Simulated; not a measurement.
# BRh2: one candidate structure, part 2 of 3

Where does BRh2 go from the start given, structure reported for this formula (Pnma, No. 62)?

DFT PBE, scalar-relativistic, plane waves, PAW. The steps go on from the part before.

## Step 3: Rough relaxation on the coarse mesh

The input, input.yaml:

```yaml
crystal:
  lattice:
    - [5.42, 0.0, 0.0]
    - [0.0, 3.98, 0.0]
    - [0.0, 0.0, 7.44]
  atoms:
    - { symbol: B, position: [0.73, 0.25, 0.6] }
    - { symbol: B, position: [0.77, 0.75, 0.1] }
    - { symbol: B, position: [0.23, 0.25, 0.9] }
    - { symbol: B, position: [0.27, 0.75, 0.4] }
    - { symbol: Rh, position: [0.167, 0.25, 0.577] }
    - { symbol: Rh, position: [0.333, 0.75, 0.077] }
    - { symbol: Rh, position: [0.667, 0.25, 0.923] }
    - { symbol: Rh, position: [0.833, 0.75, 0.423] }
    - { symbol: Rh, position: [0.026, 0.25, 0.2] }
    - { symbol: Rh, position: [0.474, 0.75, 0.7] }
    - { symbol: Rh, position: [0.526, 0.25, 0.3] }
    - { symbol: Rh, position: [0.974, 0.75, 0.8] }
basis:
  ecutwfc: 420
kpoints:
  mp_grid: { grid: [4, 4, 4] }
hamiltonian:
  xc: pbe
scf:
  occupations: { method: gaussian, width: 0.1 }
  lower_state_search: "off"
output:
  forces: true
  stress: true
  eigenvalues: true
relax:
  adjacent_minimum: "off"
  f_tol: 0.04
  max_steps: 70
  cell: { stress_tol: 0.4 }
```

Run with:

```
$ dft run input.yaml --threads 1 --pin off --max-ram 2560MiB --backend cpu --events-out ev --progress --plain --runs-dir out
```

What it wrote:

```text
Warning: RAYON_NUM_THREADS=1 ignored (pool sized by the plan → 1); use --threads N
Engine: dft, x86_64-unknown-linux-gnu
Pseudopotentials: kind: paw
Pseudopotential: B, paw, valence charge 3, recommended cutoff 420 eV (normal), B.paw
Pseudopotential: Rh, paw, valence charge 17, recommended cutoff 420 eV (normal), Rh.paw
Functional definition: PBE
  parameter kappa = 0.804
  parameter beta = 0.06672455060314922
  exchange = pbe_x(kappa = kappa, mu = beta*pi^2/3)
  correlation = pbe_c(beta = beta)
Crystal: 12 atoms, lattice volume = 160.493 Å³
Basis set: ecut = 420 eV, 3139 PW (Γ), exchange–correlation on 80×54×100 points (8 copies of the dense FFT grid, shifted against one another)
Bands: 89, of which v1, the nominal top of the filled ones, is band 74 counted from 1 (73 counted from 0)
Symmetry: 8 space group operations
Space group: Pnma (ITA 62), of the structure as read, at distance tolerance 5.4e-5 Å
k-points: 27 of 64
Non-local potential: B, projectors of the file, l = 0: 2, l = 1: 2, l = 2: 1
Non-local potential: Rh, projectors of the file, l = 0: 3, l = 1: 2, l = 2: 2, l = 3: 1
PAW form: soft (Blöchl's): semilocal exchange-correlation on the pseudo side does not see the compensation charge
PAW one-centre angular grid: B, 110 points (default); XC on 64 Gauss nodes
PAW one-centre angular grid: Rh, 590 points (default); XC on 64 Gauss nodes
Initial density: superposition of atomic densities (neutral atoms: chi_scale 0, normalization atom), corrected by the library's trained network
Initial wavefunctions: pseudopotential atomic-orbital guess
Functional: x = pbe(κ = 0.804, μ = 0.2195149727645171), c = pbe(β = 0.06672455060314922)
SCF iter   1: F=—  HF=-51845.198231 eV  |F-HF|=—  |Δ(HF+E_count)|=         —  Δρ=7.33e-3  dr2=3.53e-2  ethr=1.77e-3  ⟨swp⟩=5.4  Hψ=7657  notcnv=0  defer=26
preconditioner: auto → Kerker (q_TF=auto, 2.692 Å⁻¹)  [metal: Δε(μ)=0.050 eV  Ē_g=5.444 eV  σ=0.100 eV  W_gap=0.28  n_scr=52 (ndim 8)  ℏωp=26.9 eV  f_vac=0.000  D(μ)=7.91/eV (n_scr^D=76)]
SCF iter   2: F=—  HF=-51845.200327 eV  |F-HF|=—  |Δ(HF+E_count)|=   2.10e-3  Δρ=3.75e-3  dr2=9.56e-3  ethr=2.39e-5  ⟨swp⟩=1.6  Hψ=3322  notcnv=0  defer=27
SCF iter   3: F=—  HF=-51845.201142 eV  |F-HF|=—  |Δ(HF+E_count)|=   8.14e-4  Δρ=5.55e-4  dr2=2.06e-4  ethr=6.46e-6  ⟨swp⟩=2.4  Hψ=3282  notcnv=0  defer=27
SCF iter   4: F=—  HF=-51845.201209 eV  |F-HF|=—  |Δ(HF+E_count)|=   6.67e-5  Δρ=1.09e-4  dr2=1.60e-5  ethr=1.39e-7  ⟨swp⟩=2.1  Hψ=3367  notcnv=0  defer=27
SCF iter   5: F=—  HF=-51845.201082 eV  |F-HF|=—  |Δ(HF+E_count)|=   1.27e-4  Δρ=3.36e-5  dr2=1.36e-6  ethr=1.08e-8  ⟨swp⟩=2.1  Hψ=3125  notcnv=0  defer=27
SCF iter   6: F=-51845.201082 eV  HF=-51845.201082 eV  |F-HF|=2.63e-8  |Δ(HF+E_count)|=   3.64e-8  Δρ=7.83e-6  dr2=9.51e-8  ethr=6.76e-11  ⟨swp⟩=7.6  Hψ=9539  notcnv=0
SCF 1 converged in 6 iterations: F = -51845.201082 eV  dr2 = 9.51e-8
relax step   1: F+E_penalty+E_count = -51845.20108195 eV  Δ(F+E_penalty+E_count) = +0.000e0 eV  max|allowed force component| = 8.963e-1 eV/Å  Δτ_max = 0.0000 Å  P = -30.567 GPa  Ω = 160.493 Å³  (6 SCF iters, dr2 threshold 1.00e-7 eV, accepted)
Crystal: 12 atoms, lattice volume = 140.501 Å³
Basis set: ecut = 420 eV, 2739 PW (Γ), exchange–correlation on 80×54×100 points (8 copies of the dense FFT grid, shifted against one another)
Initial density: handed on by an earlier stage of this run
Initial wavefunctions: those handed on with the density
iter 1 solved again at ethr=1.18e-3 eV; its pass at ethr=3.10e-3 eV (dr2=1.75e0 eV) is discarded
SCF iter   1: F=—  HF=-51848.515692 eV  |F-HF|=—  |Δ(HF+E_count)|=         —  Δρ=2.91e-2  dr2=1.75e0  ethr=1.18e-3  ⟨swp⟩=1.4  Hψ=11516  notcnv=0
preconditioner: auto → Kerker (q_TF=auto, 2.752 Å⁻¹)  [metal: Δε(μ)=0.046 eV  Ē_g=6.312 eV  σ=0.100 eV  W_gap=0.24  n_scr=52 (ndim 8)  ℏωp=28.7 eV  f_vac=0.000  D(μ)=6.89/eV (n_scr^D=60)]
SCF iter   2: F=—  HF=-51848.265740 eV  |F-HF|=—  |Δ(HF+E_count)|=   2.50e-1  Δρ=1.49e-2  dr2=4.94e-1  ethr=1.18e-3  ⟨swp⟩=2.0  Hψ=2785  notcnv=0
SCF iter   3: F=—  HF=-51848.165896 eV  |F-HF|=—  |Δ(HF+E_count)|=   9.98e-2  Δρ=2.24e-3  dr2=9.86e-3  ethr=3.34e-4  ⟨swp⟩=2.0  Hψ=3759  notcnv=0  defer=21
SCF iter   4: F=—  HF=-51848.163467 eV  |F-HF|=—  |Δ(HF+E_count)|=   2.43e-3  Δρ=3.55e-4  dr2=1.50e-4  ethr=6.66e-6  ⟨swp⟩=1.7  Hψ=3037  notcnv=0  defer=22
SCF iter   5: F=—  HF=-51848.163480 eV  |F-HF|=—  |Δ(HF+E_count)|=   1.36e-5  Δρ=1.02e-4  dr2=1.00e-5  ethr=1.02e-7  ⟨swp⟩=2.1  Hψ=4137  notcnv=0  defer=22
SCF iter   6: F=-51848.163479 eV  HF=-51848.163479 eV  |F-HF|=3.31e-7  |Δ(HF+E_count)|=   1.00e-6  Δρ=2.99e-5  dr2=7.45e-7  ethr=8.11e-10  ⟨swp⟩=7.6  Hψ=9684  notcnv=0
SCF 2 converged in 6 iterations: F = -51848.163479 eV  dr2 = 7.45e-7
relax step   2: F+E_penalty+E_count = -51848.16347899 eV  Δ(F+E_penalty+E_count) = -2.962e0 eV  max|allowed force component| = 8.437e-1 eV/Å  Δτ_max = 0.0502 Å  P = -7.823 GPa  Ω = 140.501 Å³  energy of the carried Pulay correction = +1.551e-2 eV  (6 SCF iters, dr2 threshold 1.20e-6 eV, accepted)
Crystal: 12 atoms, lattice volume = 133.490 Å³
Basis set: ecut = 420 eV, 2603 PW (Γ), exchange–correlation on 80×54×100 points (8 copies of the dense FFT grid, shifted against one another)
iter 1 solved again at ethr=5.01e-4 eV; its pass at ethr=3.10e-3 eV (dr2=7.42e-1 eV) is discarded
SCF iter   1: F=—  HF=-51848.897394 eV  |F-HF|=—  |Δ(HF+E_count)|=         —  Δρ=2.66e-2  dr2=7.51e-1  ethr=5.01e-4  ⟨swp⟩=2.0  Hψ=10199  notcnv=0
preconditioner: auto → Kerker (q_TF=auto, 2.776 Å⁻¹)  [metal: Δε(μ)=0.010 eV  Ē_g=6.779 eV  σ=0.100 eV  W_gap=0.06  n_scr=52 (ndim 8)  ℏωp=29.5 eV  f_vac=0.000  D(μ)=8.44/eV (n_scr^D=78)]
SCF iter   2: F=—  HF=-51848.789491 eV  |F-HF|=—  |Δ(HF+E_count)|=   1.08e-1  Δρ=1.43e-2  dr2=2.39e-1  ethr=5.01e-4  ⟨swp⟩=2.0  Hψ=2623  notcnv=0
SCF iter   3: F=—  HF=-51848.739501 eV  |F-HF|=—  |Δ(HF+E_count)|=   5.00e-2  Δρ=2.08e-3  dr2=4.62e-3  ethr=1.61e-4  ⟨swp⟩=2.1  Hψ=3921  notcnv=0
SCF iter   4: F=—  HF=-51848.738513 eV  |F-HF|=—  |Δ(HF+E_count)|=   9.88e-4  Δρ=3.87e-4  dr2=1.04e-4  ethr=3.12e-6  ⟨swp⟩=2.1  Hψ=3383  notcnv=0
SCF iter   5: F=—  HF=-51848.738562 eV  |F-HF|=—  |Δ(HF+E_count)|=   4.91e-5  Δρ=1.77e-4  dr2=1.97e-5  ethr=7.04e-8  ⟨swp⟩=2.5  Hψ=3994  notcnv=0
SCF iter   6: F=—  HF=-51848.738559 eV  |F-HF|=—  |Δ(HF+E_count)|=   2.56e-6  Δρ=4.97e-5  dr2=1.47e-6  ethr=1.33e-8  ⟨swp⟩=2.8  Hψ=4232  notcnv=0
SCF iter   7: F=-51848.738559 eV  HF=-51848.738559 eV  |F-HF|=6.27e-8  |Δ(HF+E_count)|=   4.85e-8  Δρ=1.06e-5  dr2=1.21e-7  ethr=8.11e-10  ⟨swp⟩=4.7  Hψ=7598  notcnv=0
SCF 3 converged in 7 iterations: F = -51848.738559 eV  dr2 = 1.21e-7
relax step   3: F+E_penalty+E_count = -51848.73855934 eV  Δ(F+E_penalty+E_count) = -5.751e-1 eV  max|allowed force component| = 4.130e-1 eV/Å  Δτ_max = 0.1244 Å  P = +7.097 GPa  Ω = 133.490 Å³  energy of the carried Pulay correction = +2.145e-2 eV  (7 SCF iters, dr2 threshold 1.20e-6 eV, accepted)
[... 11 lines left out ...]
relax step   4: F+E_penalty+E_count = -51848.98895414 eV  Δ(F+E_penalty+E_count) = -2.504e-1 eV  max|allowed force component| = 4.191e-1 eV/Å  Δτ_max = 0.0687 Å  P = +2.166 GPa  Ω = 136.160 Å³  energy of the carried Pulay correction = +1.916e-2 eV  (6 SCF iters, dr2 threshold 1.20e-6 eV, accepted)
[... 11 lines left out ...]
relax step   5: F+E_penalty+E_count = -51849.10720307 eV  Δ(F+E_penalty+E_count) = -1.182e-1 eV  max|allowed force component| = 6.289e-1 eV/Å  Δτ_max = 0.1951 Å  P = +1.982 GPa  Ω = 139.094 Å³  energy of the carried Pulay correction = +1.668e-2 eV  (7 SCF iters, dr2 threshold 1.20e-6 eV, accepted)
[... 11 lines left out ...]
relax step   6: F+E_penalty+E_count = -51849.32068302 eV  Δ(F+E_penalty+E_count) = -2.135e-1 eV  max|allowed force component| = 1.462e-1 eV/Å  Δτ_max = 0.0565 Å  P = -0.138 GPa  Ω = 139.068 Å³  energy of the carried Pulay correction = +1.670e-2 eV  (6 SCF iters, dr2 threshold 1.20e-6 eV, accepted)
[... 11 lines left out ...]
relax step   7: F+E_penalty+E_count = -51849.33890391 eV  Δ(F+E_penalty+E_count) = -1.822e-2 eV  max|allowed force component| = 1.347e-1 eV/Å  Δτ_max = 0.0485 Å  P = -0.094 GPa  Ω = 139.923 Å³  energy of the carried Pulay correction = +1.599e-2 eV  (6 SCF iters, dr2 threshold 1.20e-6 eV, accepted)
[... 12 lines left out ...]
relax step   8: F+E_penalty+E_count = -51849.34352888 eV  Δ(F+E_penalty+E_count) = -4.625e-3 eV  max|allowed force component| = 2.230e-2 eV/Å  Δτ_max = 0.0134 Å  P = -0.193 GPa  Ω = 139.775 Å³  energy of the carried Pulay correction = +1.611e-2 eV  (6 SCF iters, dr2 threshold 1.13e-6 eV, accepted)
Basis set: ecut = 420 eV, 2739 PW (Γ), exchange–correlation on 72×54×96 points (8 copies of the dense FFT grid, shifted against one another)
Initial wavefunctions: pseudopotential atomic-orbital guess (no wavefunctions were taken with the density)
iter 1 solved again at ethr=3.00e-7 eV; its pass at ethr=3.10e-3 eV (dr2=4.44e-4 eV) is discarded
SCF iter   1: F=—  HF=-51849.328713 eV  |F-HF|=—  |Δ(HF+E_count)|=         —  Δρ=4.45e-4  dr2=4.36e-5  ethr=3.00e-7  ⟨swp⟩=3.0  Hψ=13514  notcnv=0
preconditioner: auto → Kerker (q_TF=auto, 2.754 Å⁻¹)  [metal: Δε(μ)=0.030 eV  Ē_g=6.658 eV  σ=0.100 eV  W_gap=0.17  n_scr=50 (ndim 8)  ℏωp=28.8 eV  f_vac=0.000  D(μ)=10.17/eV (n_scr^D=112)]
SCF iter   2: F=—  HF=-51849.328797 eV  |F-HF|=—  |Δ(HF+E_count)|=   8.43e-5  Δρ=2.25e-4  dr2=9.46e-6  ethr=2.95e-8  ⟨swp⟩=2.0  Hψ=4408  notcnv=0
SCF iter   3: F=—  HF=-51849.328807 eV  |F-HF|=—  |Δ(HF+E_count)|=   9.52e-6  Δρ=2.94e-5  dr2=2.66e-7  ethr=6.39e-9  ⟨swp⟩=2.0  Hψ=4400  notcnv=0
iter 4 did not close the SCF: its close was put off for the readings that it lacked (scf_convergence_deferred on its scf_iter line)
SCF iter   4: F=-51849.328807 eV  HF=-51849.328807 eV  |F-HF|=1.38e-9  |Δ(HF+E_count)|=   2.80e-7  Δρ=2.18e-6  dr2=1.97e-9  ethr=1.80e-10  ⟨swp⟩=2.0  Hψ=3367  notcnv=0
iter 5 did not close the SCF: its close was put off for the readings that it lacked (scf_convergence_deferred on its scf_iter line)
SCF iter   5: F=-51849.328807 eV  HF=-51849.328807 eV  |F-HF|=1.24e-10  |Δ(HF+E_count)|=   2.03e-9  Δρ=6.38e-7  dr2=3.24e-10  ethr=1.33e-12  ⟨swp⟩=2.0  Hψ=4408  notcnv=0
SCF iter   6: F=-51849.328807 eV  HF=-51849.328807 eV  |F-HF|=1.46e-11  |Δ(HF+E_count)|=  3.64e-11  Δρ=1.65e-7  dr2=2.01e-11  ethr=1.00e-12  ⟨swp⟩=2.1  Hψ=5916  notcnv=0
SCF 9 converged in 6 iterations: F = -51849.328807 eV  dr2 = 2.01e-11
relax step   9: F+E_penalty+E_count = -51849.32880710 eV  Δ(F+E_penalty+E_count) = +1.472e-2 eV  max|allowed force component| = 2.173e-2 eV/Å  Δτ_max = 0.0000 Å  P = -0.208 GPa  Ω = 139.775 Å³  stress off target by 2.68e-1 GPa  SCF on the basis re-selected at this cell (its energy is not comparable with the rows above)  (6 SCF iters)
basis re-selected at this cell: Δ(F+E_penalty+E_count) = +1.472e-2 eV, ΔP = -0.015 GPa vs the last step (what re-selecting the basis moved, of the pressure what is left beyond the Pulay correction that the steps carried, after the strain that the cell walked since its last selection, with what the two solves' SCF thresholds leave and, on support functions, any second-order correction that the steps lacked; it is no measure of the basis error at this ecutwfc). The dense FFT grid was sized anew with the basis: this SCF ran on 36×27×48 points, the steps before it on 40×27×50, so part of this shift can come from that change (see relax.cell in the input reference). This SCF's stress stands 2.68e-1 GPa from its target on what of the cell is left free (relax.cell.stress_tol is 4.00e-1 GPa) and its largest allowed force component is 2.17e-2 eV/Å (relax.f_tol is 4.00e-2 eV/Å): within both
SCF converged after 6 iterations
Free energy (F): -51849.328807 eV
Harris-Foulkes:  -51849.328807 eV  (|F-HF|=1.46e-11)
Internal energy: -51849.277961 eV  (E = F + TS)
E sigma→0 (E₀):  -51849.303384 eV
Entropy (-TS):   -0.050846 eV (-4.237 meV/atom)
Fermi energy:    19.589001 eV
--- Per-component energies (eV) ---
  E_band       = -893.744439
  E_kinetic    = 4780.230357
  E_local      = -14170.235813  (includes V_loc(G=0)·N_el)
  E_nonlocal   = 2885.622710
  E_hartree    = 5088.284617
  E_xc         = -1904.323485
  E_vxc        = -2382.242066  (∫ρ·V_xc dr)
  E_paw        = -29012.050496  (= ΣΔE_a)
  E_vpaw       = -2183.696134  (= ΣTr[D̂ρ^β])
  E_aug_tail   = 0.006989  (compensation charges beyond the density's cutoff)
  E_ewald      = -19516.812839
  E_smearing   = -0.050846  (= −TS)
  E_closure    = 0.000000  (closes the sum)
  Σ components = -51849.328807   (vs F -51849.328807, Δ=0.00e0)
--- Forces (eV/Å), atoms counted from 1 ---
  atom   1  B      0.00675744     0.00000000    -0.00029507
  atom   2  B     -0.00675744    -0.00000000    -0.00029507
  atom   3  B      0.00675744     0.00000000     0.00029507
  atom   4  B     -0.00675744     0.00000000     0.00029507
  atom   5  Rh     0.00537056     0.00000000    -0.00604154
  atom   6  Rh    -0.00537056     0.00000000    -0.00604154
  atom   7  Rh     0.00537056    -0.00000000     0.00604154
  atom   8  Rh    -0.00537056     0.00000000     0.00604154
  atom   9  Rh    -0.00866229    -0.00000000    -0.02173495
  atom  10  Rh     0.00866229    -0.00000000    -0.02173495
  atom  11  Rh    -0.00866229     0.00000000     0.02173495
  atom  12  Rh     0.00866229     0.00000000     0.02173495
  max |Σ_I F_I| component: 6.07e-18 eV/Å
--- Stress (GPa, compression-positive) ---
       -0.268128       0.000000       0.000000
        0.000000      -0.142027      -0.000000
        0.000000      -0.000000      -0.212923
  P = ⅓ Tr σ = -0.2077 GPa (-2.077 kbar)
--- Band table (eV; the first three rows and the last of 27) ---
  k-point 0: bands = ["-59.0878", "-59.0630", "-59.0309", "-59.0285", "-58.9893", "-58.9742", "-58.9664", "-58.9591", "-27.1557", "-27.1368", "-27.1354", "-27.1340", "-27.1200", "-27.0838", "-27.0201", "-27.0167", "-27.0093", "-26.9773", "-26.9634", "-26.9520", "-26.9380", "-26.8828", "-26.8646", "-26.8360", "-26.8215", "-26.8194", "-26.8180", "-26.7719", "-26.7697", "-26.7402", "-26.7089", "-26.6888", "9.2354", "11.1055", "11.3148", "11.6130", "13.5255", "13.7120", "13.8504", "13.9287", "14.0470", "14.1415", "14.3432", "14.5108", "14.5193", "14.6235", "14.9008", "15.5823", "15.6362", "15.7992", "15.9379", "16.1205", "16.3500", "16.5766", "16.9449", "16.9979", "17.0899", "17.0984", "17.1554", "17.2194", "17.3874", "17.5635", "17.8847", "18.1098", "18.2855", "18.3008", "18.4753", "18.5325", "18.9758", "18.9999", "19.0643", "19.1294", "19.6002", "19.6526", "19.6615", "19.8279", "19.9331", "19.9872", "20.4069", "21.9261", "21.9809", "22.2700", "22.7325", "24.3582", "24.4577", "24.7741", "25.3410", "25.4462", "25.7951"]
  k-point 1: bands = ["-59.0846", "-59.0672", "-59.0310", "-59.0291", "-58.9854", "-58.9751", "-58.9659", "-58.9608", "-27.1559", "-27.1413", "-27.1409", "-27.1233", "-27.1058", "-27.0877", "-27.0414", "-27.0288", "-27.0072", "-26.9924", "-26.9747", "-26.9157", "-26.9103", "-26.8941", "-26.8610", "-26.8400", "-26.8334", "-26.8082", "-26.8042", "-26.7787", "-26.7669", "-26.7372", "-26.7152", "-26.6996", "9.4386", "10.7084", "11.3934", "11.5983", "13.6321", "13.7396", "13.7786", "13.8022", "13.8204", "14.3451", "14.3473", "14.4860", "14.6236", "14.9604", "15.0482", "15.5508", "15.5554", "15.7673", "15.8273", "16.2638", "16.3762", "16.4972", "16.6388", "16.9995", "17.0525", "17.0744", "17.1053", "17.1316", "17.5612", "17.5646", "17.8355", "17.8786", "18.2569", "18.2597", "18.5746", "18.6887", "18.7128", "18.9685", "19.2114", "19.2454", "19.3513", "19.4197", "19.8297", "19.8782", "20.1649", "20.5984", "20.9076", "21.3433", "21.6655", "22.7281", "22.8574", "23.5756", "24.6937", "24.7553", "25.3643", "25.5950", "25.8165"]
  k-point 2: bands = ["-59.0765", "-59.0765", "-59.0303", "-59.0303", "-58.9788", "-58.9788", "-58.9640", "-58.9640", "-27.1560", "-27.1560", "-27.1140", "-27.1140", "-27.1007", "-27.1007", "-27.0567", "-27.0567", "-26.9908", "-26.9908", "-26.9612", "-26.9612", "-26.8668", "-26.8668", "-26.8469", "-26.8469", "-26.8361", "-26.8361", "-26.7955", "-26.7955", "-26.7298", "-26.7298", "-26.7277", "-26.7277", "9.9959", "9.9959", "11.5187", "11.5187", "13.6773", "13.6773", "13.7070", "13.7070", "14.0959", "14.0959", "14.4178", "14.4178", "15.1243", "15.1243", "15.2234", "15.2234", "15.5579", "15.5579", "16.0337", "16.0337", "16.4643", "16.4643", "16.7915", "16.7915", "16.9039", "16.9039", "17.1895", "17.1895", "17.5013", "17.5013", "17.9020", "17.9020", "18.2599", "18.2599", "18.3794", "18.3794", "18.7787", "18.7787", "19.3863", "19.3863", "19.7833", "19.7833", "19.7907", "19.7907", "20.5380", "20.5380", "20.8922", "20.8922", "22.3072", "22.3072", "23.1298", "23.1298", "24.7266", "24.7266", "25.3554", "25.3554", "26.4240"]
  k-point 26: bands = ["-59.0456", "-59.0456", "-59.0456", "-59.0456", "-58.9788", "-58.9788", "-58.9788", "-58.9788", "-27.1560", "-27.1560", "-27.1560", "-27.1560", "-27.1207", "-27.1207", "-27.1207", "-27.1207", "-26.9779", "-26.9779", "-26.9779", "-26.9779", "-26.8379", "-26.8379", "-26.8379", "-26.8379", "-26.7834", "-26.7834", "-26.7834", "-26.7834", "-26.7255", "-26.7255", "-26.7255", "-26.7255", "11.4516", "11.4516", "11.4516", "11.4516", "13.5190", "13.5190", "13.5190", "13.5190", "14.7318", "14.7318", "14.7318", "14.7318", "15.4408", "15.4408", "15.4408", "15.4408", "15.9689", "15.9689", "15.9689", "15.9689", "16.6054", "16.6054", "16.6054", "16.6054", "16.7591", "16.7591", "16.7591", "16.7591", "17.2932", "17.2932", "17.2932", "17.2932", "17.9721", "17.9721", "17.9721", "17.9721", "18.6021", "18.6021", "18.6021", "18.6021", "19.5991", "19.5991", "19.5991", "19.5991", "19.9959", "19.9959", "19.9959", "19.9959", "23.3749", "23.3749", "23.3749", "23.3749", "24.4034", "24.4034", "24.4034", "24.4034", "26.7894"]
--- Relaxed structure (8 steps of the walk, 8 accepted, 1 SCFs on fresh bases) ---
  F+E_penalty+E_count = -51849.32880710 eV   max|allowed force component| = 2.173e-2 eV/Å   (the final SCF, on the basis selected at the relaxed cell)
  cell:  # Å, volume = 139.7749 Å³
    - [5.355085472795022, -1.4401850604186766e-33, -4.225817023125532e-33]
    - [1.4137001440987678e-34, 3.8375857613296507, 4.0551753846958995e-34]
    - [-5.800752518829144e-33, 7.580528859833541e-34, 6.801499758318931]
  atoms:
    - { symbol: B, position: [0.73114457707682, 0.25000000000000006, 0.6015793035099046] }
    - { symbol: B, position: [0.76885542292318, 0.75, 0.10157930350990464] }
    - { symbol: B, position: [0.23114457707681993, 0.25000000000000006, 0.8984206964900954] }
    - { symbol: B, position: [0.2688554229231801, 0.75, 0.3984206964900954] }
    - { symbol: Rh, position: [0.1231353918970689, 0.25000000000000006, 0.5971922558248921] }
    - { symbol: Rh, position: [0.3768646081029312, 0.75, 0.09719225582489212] }
    - { symbol: Rh, position: [0.6231353918970688, 0.25000000000000006, 0.9028077441751077] }
    - { symbol: Rh, position: [0.8768646081029313, 0.75, 0.4028077441751079] }
    - { symbol: Rh, position: [0.005475422321250331, 0.25000000000000006, 0.1487095463163572] }
    - { symbol: Rh, position: [0.49452457767874974, 0.75, 0.6487095463163571] }
    - { symbol: Rh, position: [0.5054754223212503, 0.25000000000000006, 0.35129045368364287] }
    - { symbol: Rh, position: [0.9945245776787498, 0.75, 0.8512904536836428] }
```

Wall time 2.1 min (1 thread of Intel Xeon 6975P-C (Granite Rapids), shared host); peak memory 0.61 GiB.

Step by step:

```csv
step,E - E(step 1) (eV/cell),largest force component (eV/Å),pressure (GPa),volume (Å³)
1,0.0000,0.8963,-30.57,160.49
2,-2.9624,0.8437,-7.82,140.50
3,-3.5375,0.4130,7.10,133.49
4,-3.7879,0.4191,2.17,136.16
5,-3.9061,0.6289,1.98,139.09
6,-4.1196,0.1462,-0.14,139.07
7,-4.1378,0.1347,-0.09,139.92
8,-4.1424,0.0223,-0.19,139.77
9,-4.1277,0.0217,-0.21,139.77
```

Step 1 is the start. Step 9 repeats the geometry before it on a plane-wave basis chosen anew for that cell, so its energy need not be comparable with the rows above.

|  | before | after | change |
| --- | --- | --- | --- |
| a (Å) | 5.420 | 5.355 | -1.2 % |
| b (Å) | 3.980 | 3.838 | -3.6 % |
| c (Å) | 7.440 | 6.801 | -8.6 % |
| volume (Å³/atom) | 13.37 | 11.65 | -12.9 % |
| shortest distance (Å) | 2.375 | 2.088 | -12.1 % |
| space group (0.01 Å) | Pnma | Pnma | same |

Forces and stress were held to the start's 8 operations: a distortion of lower symmetry was not tested.

[end of part 2 of 3]
